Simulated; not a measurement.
# BeS: relaxation and properties

Aim: for BeS, find the equilibrium cell, compute bands, density of states and charges, locate the band edges and the effective masses and measure the bulk modulus from energies at several volumes.

The COD entry's cell or inner coordinates are ideal or old and differ from later refinements, so a difference from it is no clean test against experiment.

Program: an electronic-structure code. Level of theory: DFT r2SCAN, scalar-relativistic, plane waves, PAW. These are calculated values, not measurements.

### 1 The structure to begin with

It takes space group F-43m (No. 216, cubic). The conventional cell has a = 4.850 Å, b = 4.850 Å, c = 4.850 Å, α = 90.00°, β = 90.00°, γ = 90.00°. Be (site symmetry -43m) has 4 S at 2.10 Å as nearest neighbours. S (site symmetry -43m) is surrounded by 4 Be at 2.10 Å.

As a file:

```cif
data_structure
_symmetry_space_group_name_H-M 'P 1'
_symmetry_Int_Tables_number 1
_cell_length_a 3.4295
_cell_length_b 3.4295
_cell_length_c 3.4295
_cell_angle_alpha 60.000
_cell_angle_beta 60.000
_cell_angle_gamma 60.000
_cell_volume 28.52
loop_
_atom_site_label
_atom_site_type_symbol
_atom_site_fract_x
_atom_site_fract_y
_atom_site_fract_z
_atom_site_occupancy
Be1 Be 0.00000 0.00000 0.00000 1
S1 S 0.25000 0.25000 0.25000 1
```

Source of the structure: the Crystallography Open Database.

(A quick probe on a coarse mesh, which set the mesh and smearing, is not shown.)

### 3 Relaxing cell and atoms

File input.yaml:

```yaml
crystal:
  lattice:
    - [0.0, 2.425, 2.425]
    - [2.425, 0.0, 2.425]
    - [2.425, 2.425, 0.0]
  atoms:
    - { symbol: Be, position: [0.0, 0.0, 0.0] }
    - { symbol: S, position: [0.25, 0.25, 0.25] }
basis:
  ecutwfc: 500
kpoints:
  mp_grid: { grid: [8, 8, 8] }
hamiltonian:
  xc: r2scan
scf:
  occupations: { method: gaussian, width: 0.02 }
output:
  forces: true
  stress: true
  eigenvalues: true
  write_density: true
  write_potential: true
  elf: true
  volumetric_format: npy
relax:
  adjacent_minimum: "off"
  f_tol: 0.005
  max_steps: 80
  cell: { stress_tol: 0.05 }
```

Command:

```
$ dft run input.yaml --threads 1 --pin off --max-ram 2560MiB --backend cpu --events-out ev --progress --plain --runs-dir out
```

The session goes on with these runs: bands, states and charges; band edges anywhere in the zone; levels beside the edges; volume × 0.97; point at V/V0 = 1.03; volume × 0.94; the cell scaled to 1.06 of its volume.

Before running it: what results should come out? Wanted: relaxed cell; volume; formation energy; gap; Bader charges; gap over the zone; valence top, conduction bottom; hole masses; electron masses.

As calculated:

| quantity | value |
| --- | --- |
| relaxed cell (conventional) | a = 4.868 Å, b = 4.868 Å, c = 4.868 Å, α = 90.00°, β = 90.00°, γ = 90.00° |
| space group (0.01 Å) | F-43m (No. 216) |
| volume | 14.42 Å³/atom |
| formation energy (elements from runs with the same settings, not shown) | -1.22 eV/atom |
| gap | 3.59 eV, indirect on the path |
| Bader charges | Be +1.67, S -1.67 e |
| gap over the zone | 3.59 eV, indirect |
| valence top, conduction bottom (fractional k) | (0.000, 0.000, 0.000), (0.000, 0.500, 0.500) |
| hole masses | 0.20 to 4.26 m0 along the directions sampled |
| electron masses | 0.29 to 0.79 m0 along the directions sampled |
| equilibrium volume of the fit | 14.43 Å³/atom |
| bulk modulus | 97 GPa |
| its pressure derivative | 3.8 |

In words: The relaxed volume is 1.1 % larger than at the start. A measured lattice constant a of BeS is 4.865 Å (300 K; a printed reference work, data compilation); the calculated 4.868 Å misses it by +0.1 %. That is the cell relaxed with r2SCAN, without thermal expansion or zero-point motion. It has a gap of 3.59 eV, with the valence top at Γ and the conduction bottom at X on the path. Of the projected weight, the top eV of the valence band is S 3p (99 %). Bader charges reach 1.7 e, yet ELF peaks on the S–Be line (0.94): the bond is polar, with a covalent part. Electron masses come out at 0.29 to 0.79 and hole masses at 0.20 to 4.26 m0. These cover the sampled directions only. The fit puts the minimum at 14.43 Å³/atom with B = 97 GPa and B' = 3.8. The gap on the mesh goes from 3.44 eV at the smallest volume to 3.71 eV at the largest.

**Sources of the measured values.**

From a printed reference work, data compilation, for a bulk crystal of BeS at 300 K: lattice constant a 4.865 Å.

Cost: 9 of the runs behind this (inputs of 2 atoms) took 1.7 to 22 s of wall time each (median 2.8 s), on one thread (processor not recorded). Of these: r2SCAN single point (6 runs), 1.7 to 22 s each; r2SCAN cell relaxation, 9.6 s. Each time covers all that its run computed. The program was a development build.
